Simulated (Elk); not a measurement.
TiRh: equation of state with PBE

The system is TiRh.

```
Rh Ti
1.0
     3.11520    0.00000    0.00000
     0.00000    3.11520    0.00000
     0.00000    0.00000    3.11520
Rh Ti
1 1
Direct
  0.00000 0.00000 0.00000
  0.50000 0.50000 0.50000
```

The cell comes from a database or a generator and needn't be the stable form of this composition.

| Property | Result |
| --- | --- |
| Program | Elk 11.2.3 (patched build) |
| Task | equation of state |
| Functional | PBE |
| Potentials or basis | APW+lo converged |
| rgkmax | 10 |
| k mesh | 9 × 9 × 9 |
| Occupations | fermi-dirac, width 0.05 eV |
| Spin | no spin polarisation |
| Muffin-tin radii | Ti 2.29, Rh 2.48 bohr |
| gmaxvr | 20 |
| lmaxapw | 10 |
| lmaxo | 8 |
| nrmtscf | 1.5 |
| nxlo | 2 |
| lorbcnd | yes |
| nempty | 8 |
| epspot | 1e-06 |
| epsengy | 1e-05 |
| maxscl | 120 |
| tforce | yes |

| Item | Value |
| --- | --- |
| Equilibrium volume | 15.04 Å³/atom |
| Bulk modulus | 188 GPa |
| Pressure derivative of the bulk modulus | 4.4 |

Energy against volume, from the lowest point:
| volume (Å³/atom) | energy (meV/atom) |
| --- | --- |
| 14.209 | 29.97 |
| 14.511 | 11.62 |
| 14.813 | 1.93 |
| 15.116 | 0.00 |
| 15.418 | 4.99 |
| 15.720 | 16.23 |
| 16.023 | 33.04 |

All runs of the series together: 2.3 min on 4 threads of Arm Neoverse V2, with other jobs on the host.
